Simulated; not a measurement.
# Ta5Si3, one structure, two calculations

Cell: an entry of the Crystallography Open Database (COD), its atoms then relaxed with PBE in this cell.

Space group I4/mcm (No. 140); a = 6.5170, c = 11.8730 Å.

| site | Wyckoff | site symmetry | x | y | z |
| --- | --- | --- | --- | --- | --- |
| Ta1 | 16l | ..m | 0.1646 | 0.6646 | 0.1503 |
| Ta9 | 4c | 4/m.. | 0.0000 | 0.0000 | 0.0000 |
| Si11 | 4a | 422 | 0.0000 | 0.0000 | 0.2500 |
| Si13 | 8h | m.2m | 0.8699 | 0.3699 | 0.5000 |

One atom of each set is listed; the run and its k-mesh use a cell of 16 atoms with edges of 7.52, 7.52, 7.52 Å.

First run. Method: Kohn–Sham DFT, PBE, plane waves and PAW, scalar-relativistic, 420 eV cutoff, Γ-centred 8×8×8 k-points, Fermi–Dirac smearing 0.05 eV.

```json
{"site": "Ta1", "V_zz (10²¹ V/m²)": "-9.27", "η": "0.76"}
{"site": "Ta9", "V_zz (10²¹ V/m²)": "12.54", "η": "0.00"}
{"site": "Si11", "V_zz (10²¹ V/m²)": "1.95", "η": "0.00"}
{"site": "Si13", "V_zz (10²¹ V/m²)": "2.27", "η": "0.67"}
```

Second run. The same atoms and settings, except that spin–orbit coupling is included (fully relativistic PAW files).

(1) Given the first result, estimate the second.

## Answers

(1) 

| site | V_zz | η | change of V_zz |
| --- | --- | --- | --- |
| Ta1 | -9.55 | 0.77 | -0.28 |
| Ta9 | 12.74 | 0.00 | +0.20 |
| Si11 | 1.97 | 0.00 | +0.02 |
| Si13 | 2.26 | 0.65 | -0.01 |

The largest change of V_zz is on Ta1, from -9.27 to -9.55. In per cent, |V_zz| changes by +2 to +3 on Ta, 0 on Si (all sites that start above 2).

With no gap above 0.1 eV, as in a metal, the gradients can converge slowly in k. With these PAW files V_zz is typically within 2 to 3 % of all-electron values, but misses above 10 % occur on Ta.

Of two timed runs behind this (inputs of 16 atoms), the shorter took 63 s of wall time and the longer 3.1 min, on 4 threads of Intel Xeon Platinum 8488C (Sapphire Rapids). Launch command: `dft run input.yaml --threads 4 --pin off --max-ram 8192MiB --backend cpu --events-out ev --progress --plain --runs-dir out`. The hosts were shared with other jobs. The program was a development build.
